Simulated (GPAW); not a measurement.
**TePd: band structure with PBEsol**

The system is TePd.

```xyz
4
Lattice="4.1521 0.0000 0.0000 -2.0760 3.5958 0.0000 0.0000 0.0000 5.6719" Properties=species:S:1:pos:R:3 pbc="T T T"
Te    2.0761    1.1986    4.2539
Te    0.0000    2.3972    1.4180
Pd    0.0000    0.0000    2.8359
Pd    0.0000    0.0000    0.0000
```

- Program: GPAW 26.7.0
- Task: band structure
- Functional: PBEsol
- Potentials or basis: PAW data sets generated in the run's folder for this functional
- Cutoff: 600 eV
- Basis: pw
- k mesh: 7 × 7 × 5
- Occupations: fermi-dirac, width 0.05 eV
- Spin: spin-orbit coupling, no magnetisation
- Maxiter: 150
- Band path: GMKGALHA,LM,KH
- Band points: 60
- spin axis theta (degrees): 0
- spin axis phi (degrees): 0
- Soc after scf: second variation

- Pressure: -1.1 GPa
- Band gap along the path: none (metal or under the smearing width)

Stress tensor (GPa, compression positive):
```
-0.86  0.00  0.00
 0.00 -0.86  0.00
 0.00  0.00 -1.57
```

Levels at the corners of the path, in eV from the Fermi level:
| point | band 42 | band 43 | band 44 | band 45 | band 46 | band 47 |
| --- | --- | --- | --- | --- | --- | --- |
| Γ | -0.31 | 0.57 | 0.57 | 1.59 | 1.59 | 1.88 |
| M | -2.16 | -1.57 | -1.57 | 0.80 | 0.80 | 2.17 |
| K | -1.26 | -1.11 | -1.11 | -0.54 | -0.54 | -0.49 |
| Γ | -0.31 | 0.57 | 0.57 | 1.59 | 1.59 | 1.88 |
| A | 0.58 | 0.58 | 0.58 | 1.04 | 1.04 | 1.04 |
| L | -0.51 | -0.51 | -0.51 | 0.42 | 0.42 | 0.42 |
| H | -2.07 | -1.91 | -1.91 | 1.91 | 1.91 | 2.12 |
| A | 0.58 | 0.58 | 0.58 | 1.04 | 1.04 | 1.04 |
| L | -0.51 | -0.51 | -0.51 | 0.42 | 0.42 | 0.42 |
| M | -2.16 | -1.57 | -1.57 | 0.80 | 0.80 | 2.17 |
| K | -1.26 | -1.11 | -1.11 | -0.54 | -0.54 | -0.49 |
| H | -2.07 | -1.91 | -1.91 | 1.91 | 1.91 | 2.12 |

Wall time 3.6 min on 1 thread of Arm Neoverse V2, on a shared host, peak memory 0.56 GiB.

Caveat: spin-orbit coupling was added after a scalar SCF, so levels and gaps hold it while energy, forces, pressure and moments don't; this program's spin-orbit splittings come out too wide for heavy elements.
